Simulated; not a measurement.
**Calculated gradients around a point defect for MoS2 with Se replacing S**

Defect: Se replacing S, neutral cell, 54 atoms; a supercell of MoS2 (space group P6_3/mmc) built from a structure deposited in the COD, with the ions relaxed around the defect (PBE).

```
Mo Se S
1.0
     9.42000    0.00000    0.00000
    -4.71000    8.15796    0.00000
     0.00000    0.00000   12.53000
Mo Se S
18 1 35
Cartesian
  0.0000 1.8129 3.1291
  -1.5709 4.5327 3.1269
  -3.1400 7.2505 3.1269
  3.1408 1.8134 3.1269
  1.5709 4.5327 3.1269
  0.0000 7.2515 3.1275
  6.2792 1.8134 3.1269
  4.7100 4.5322 3.1279
  3.1400 7.2505 3.1269
  1.5842 0.8982 9.4026
  0.0000 3.6421 9.4026
  -1.5701 6.3450 9.4155
  4.7100 0.9065 9.4155
  3.1408 3.6262 9.4098
  1.5701 6.3450 9.4155
  7.8358 0.8982 9.4026
  6.2792 3.6262 9.4098
  4.7100 6.3441 9.4098
  0.0000 1.8129 7.6652
  -1.5765 4.5425 7.8366
  -3.1344 7.2407 7.8366
  3.1522 1.8134 7.8366
  1.5765 4.5425 7.8366
  0.0000 7.2515 7.8426
  6.2678 1.8134 7.8366
  4.7100 4.5322 7.8368
  3.1344 7.2407 7.8366
  1.5693 0.9068 1.5550
  0.0000 3.6250 1.5550
  -1.5699 6.3451 1.5540
  4.7100 0.9063 1.5540
  3.1404 3.6260 1.5542
  1.5699 6.3451 1.5540
  7.8507 0.9068 1.5550
  6.2796 3.6260 1.5542
  4.7100 6.3446 1.5542
  0.0000 1.8129 10.9494
  -1.5701 4.5303 10.9842
  -3.1417 7.2524 10.9842
  3.1384 1.8139 10.9842
  1.5701 4.5303 10.9842
  0.0000 7.2515 10.9891
  6.2816 1.8139 10.9842
  4.7100 4.5322 10.9832
  3.1417 7.2524 10.9842
  1.5731 0.9046 4.6986
  0.0000 3.6293 4.6986
  -1.5701 6.3450 4.7005
  4.7100 0.9065 4.7005
  3.1405 3.6260 4.7009
  1.5701 6.3450 4.7005
  7.8469 0.9046 4.6986
  6.2795 3.6260 4.7009
  4.7100 6.3446 4.7009
```

Atoms are numbered from 1 in the order listed; like atoms form one site, named after its first atom.

The defect sits at fractional position (0.1111, 0.2222, 0.6117).

All values are calculated (DFT, PBE, plane waves and PAW (field gradients read without the response of the frozen cores, which leaves them typically 4 to 6 % off), scalar-relativistic, 420 eV cutoff, Γ-centred 3×3×2 k-points, Fermi–Dirac smearing 0.01 eV), not measured.

Conventions: |V_zz| ≥ |V_yy| ≥ |V_xx|, η = (V_xx − V_yy)/V_zz, C_Q = eQV_zz/h.

Moments used: Q(95Mo) = -22.00 mb; Q(33S) = -69.40 mb. A dash for C_Q marks nuclei without such a moment.

Problem. List the sites by distance from the defect with their parameters.

Solution. The run is not spin-polarised.

| site | atoms alike | distance (Å) | to the next image (Å) | V_zz (10²¹ V/m²) | η | C_Q (MHz) |
| --- | --- | --- | --- | --- | --- | --- |
| Se | 1 | 0.00 | 9.42 | -7.43 | 0.00 | – |
| Mo10 | 3 | 2.52 | 8.08 | -6.93 | 0.08 | 3.69 |
| S20 | 6 | 3.16 | 6.27 | -5.19 | 0.06 | 8.71 |
| S37 | 1 | 3.28 | 9.25 | -5.31 | 0.00 | 8.91 |
| S46 | 3 | 3.48 | 8.44 | -4.99 | 0.01 | 8.38 |
| Mo14 | 3 | 4.02 | 6.76 | -7.15 | 0.04 | 3.80 |
| Mo1 | 1 | 4.54 | 7.99 | -7.23 | 0.00 | 3.84 |
| S38 | 6 | 4.57 | 7.10 | -5.01 | 0.06 | 8.41 |
| S50 | 3 | 4.68 | 7.18 | -5.13 | 0.01 | 8.60 |
| Mo12 | 3 | 5.11 | 5.11 | -7.23 | 0.05 | 3.85 |
| S26 | 1 | 5.44 | 5.44 | -5.12 | 0.00 | 8.58 |
| S24 | 1 | 5.44 | 5.44 | -5.09 | 0.00 | 8.54 |
| Mo6 | 2 | 7.08 | 7.08 | -7.26 | 0.00 | 3.86 |
| S30 | 3 | 7.77 | 7.77 | -5.11 | 0.01 | 8.58 |

The nearest sites are listed, then the nearest (where missing) and the farthest of each element: 14 of 20 sites, with |V_zz| up to 7.24 on the others.

In the pure host the sites of Mo and S aren't cubic and carry a gradient already, which isn't given here, so their values aren't the defect's effect alone.

The impurity has 3 Mo at 2.52 Å.

The defect repeats with the cell of 54 atoms, so it feels its images. Mo12, S26, S24, Mo6 and S30 lie about as near to a second image as to the first, so V_zz and η there (zeros too) aren't those beside a lone defect. The relaxation keeps the site symmetry 3m of the start, so the impurity can move only along its axis; a start off the site could end lower. Without spin–orbit coupling (the program notes it for Mo) the gradients can shift by some per cent, and by up to a factor of two as the program warns.

Run time: the run behind this (54 atoms in its input) took 2.6 min (wall time) on 4 threads of AMD EPYC 9R14 (Zen 4), with a peak memory of 6.2 GiB. Launch command: `dft run input.yaml --threads 4 --pin off --max-ram 8192MiB --backend cpu --events-out ev --progress --plain --runs-dir out`. The machine was shared, so the time is rough. The program was a development build.
